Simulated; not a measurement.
# MnPt (P4/mmm): equation of state

An exercise on one series of results from a longer session: the logs are not shown, and one member is left open.

Method: DFT PBE, scalar-relativistic, plane waves, PAW.

## Starting point

The structure is tetragonal, space group P4/mmm (No. 123). The conventional cell has a = 2.808 Å, b = 2.808 Å, c = 3.712 Å, α = 90.00°, β = 90.00°, γ = 90.00°. Mn (site symmetry 4/mmm) has 8 Pt at 2.72 Å and 4 Mn at 2.81 Å as nearest neighbours. Around Pt (site symmetry 4/mmm) lie 8 Mn at 2.72 Å and 4 Pt at 2.81 Å.

Coordinates:

```cif
data_structure
_symmetry_space_group_name_H-M 'P 1'
_symmetry_Int_Tables_number 1
_cell_length_a 3.9707
_cell_length_b 3.9707
_cell_length_c 3.7116
_cell_angle_alpha 90.000
_cell_angle_beta 90.000
_cell_angle_gamma 90.000
_cell_volume 58.52
loop_
_atom_site_label
_atom_site_type_symbol
_atom_site_fract_x
_atom_site_fract_y
_atom_site_fract_z
_atom_site_occupancy
Mn1 Mn 0.00000 0.00000 0.00000 1
Pt1 Pt 0.50000 0.00000 0.50000 1
Mn2 Mn 0.50000 0.50000 0.00000 1
Pt2 Pt 0.00000 0.50000 0.50000 1
```

An earlier run at PBE left this cell at 14.630 Å³/atom and 0.02 GPa (12×12×12 mesh). The large moments point both ways and cancel.

Volume factors to run: 0.980, 1.020, 0.960, 1.040.

The first run:

input.yaml reads:

```yaml
crystal:
  lattice:
    - [2.7888786802, 2.7888786802, 0.0]
    - [-2.7888786802, 2.7888786802, 0.0]
    - [0.0, 0.0, 3.6866974932]
  atoms:
    - { symbol: Mn, position: [0.0, 0.0, 0.0], spin: 4.05 }
    - { symbol: Pt, position: [0.5, 0.0, 0.5] }
    - { symbol: Mn, position: [0.5, 0.5, 0.0], spin: -4.05 }
    - { symbol: Pt, position: [1.0, 0.5, 0.5] }
basis:
  ecutwfc: 420
  ecutrho_ratio: 4
kpoints:
  mp_grid: { grid: [12, 12, 12] }
hamiltonian:
  xc: pbe
scf:
  occupations: { method: gaussian, width: 0.05 }
output:
  forces: true
  stress: true
  eigenvalues: true
  populations: true
magnetization:
  spin_polarized: true
relax:
  f_tol: 0.01
  max_steps: 40
  cell: { stress_tol: 0.1, fix: [volume] }
```

On the command line:

```console
$ dft run input.yaml --threads 2 --pin off --max-ram 5120MiB --backend cpu --events-out ev --progress --plain --runs-dir out
```

Steps of the session up to this table: Scaling the volume by 0.980; At 1.020 of the relaxed volume; Scaling the volume by 0.960; Scaling the volume by 1.040.

One of the session's tables, all rows but one given; the rest of the session is left out.

It belongs to the step «Energy and pressure against volume». 

| volume (Å³/atom) | energy (meV/atom) | pressure (GPa) | moment of atom 1 (μB) |
| --- | --- | --- | --- |
| 14.045 | 13.89 | 7.92 | 3.58 |
| 14.337 | 3.36 | 3.72 | 3.63 |
| 14.630 | 0.00 | 0.02 | 3.69 |
| 14.922 | ? | ? | ? |
| 15.215 | 11.79 | -6.23 | 3.78 |

**Question.** Estimate the row for volume (Å³/atom) = 14.922.

Worked estimate for «energy (meV/atom)». A straight line through the neighbours (14.630, 0.00) and (15.215, 11.79) gives 0.00 + (11.79 − 0.00) × (14.922 − 14.630) / (15.215 − 14.630) = 5.88; a parabola fitted to 3 rows on both sides gives 2.80.

As computed: energy (meV/atom): 3.04; pressure (GPa): -3.29; moment of atom 1 (μB): 3.73. In «energy (meV/atom)» the line misses by +2.84 and the parabola by -0.24.

To keep in mind: Warnings in the runs' records: stability check not made.

Run times: 5 of the runs behind this (inputs of 4 atoms) took 1.7 to 2.4 min of wall time each (median 1.7 min), on 2 threads of Arm Neoverse V2. The hosts were shared, so the times are rough. The program was a development build.
